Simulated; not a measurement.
## ZnSe: what symmetry allows forces and stress to be

```
Zn Se
1.0
     3.88384    0.00000    0.00000
    -1.94192    3.36351    0.00000
     0.00000    0.00000    6.17634
Zn Se
2 2
Direct
  0.33333 0.66667 0.99541
  0.66667 0.33333 0.49541
  0.33333 0.66667 0.38959
  0.66667 0.33333 0.88959
```

Theory: DFT PBE, scalar-relativistic, plane waves, PAW.

Cutoff 420 eV; k points 9×9×4 on the computed 4-atom cell (Γ-centred); Gaussian smearing, width 0.02 eV; no spin polarisation.

This distorted cell has space group P6_3mc, with 12 operations.

Problem. Without a calculation: in which directions can each atom feel a force?

Solution. A force must be left unchanged by every operation that keeps its atom in place, so it lies in the space that those operations leave fixed. Atoms that the group maps onto each other feel forces of one size.
```json
{"atom": "Zn1", "site symmetry": "3m.", "operations at the site": "6", "equivalent to atom": "1", "allowed force (Cartesian)": "along (0.00, 0.00, 1.00)"}
{"atom": "Zn2", "site symmetry": "3m.", "operations at the site": "6", "equivalent to atom": "1", "allowed force (Cartesian)": "along (0.00, 0.00, 1.00)"}
{"atom": "Se3", "site symmetry": "3m.", "operations at the site": "6", "equivalent to atom": "3", "allowed force (Cartesian)": "along (0.00, 0.00, 1.00)"}
{"atom": "Se4", "site symmetry": "3m.", "operations at the site": "6", "equivalent to atom": "3", "allowed force (Cartesian)": "along (0.00, 0.00, 1.00)"}
```

That leaves 2 independent force components of 12, tied by 1 condition that the forces sum to zero, so 1 remains. A relaxation in this cell that keeps the symmetry moves the atoms in these directions alone.

Problem. And the stress tensor?

Solution. It must be invariant under the point group, which leaves 2 independent components: yz, xz, xy vanish; xx = yy.

Problem. Do the computed values obey this?

Solution. Yes. Forces (eV/Å):
```
Zn1  0.000  0.000  0.542
Zn2  0.000  0.000  0.542
Se3  0.000  0.000 -0.542
Se4  0.000  0.000 -0.542
```

Stress (GPa, compression positive, xx yy zz yz xz xy): 13.42 13.42 11.22 0.00 0.00 0.00. The program imposes the same operations on density, forces and stress, so this confirms the analysis and is no independent test of the calculation.

This wurtzite form isn't the usual stable structure of the compound.

Timing: the PBE single point behind this (4 atoms in its input) needed 11 s of wall time on one thread (processor not recorded). Command: `dft run input.yaml --threads 1 --pin off --max-ram 1331MiB --backend cpu --events-out ev --progress --plain --runs-dir out`. The program was a development build.
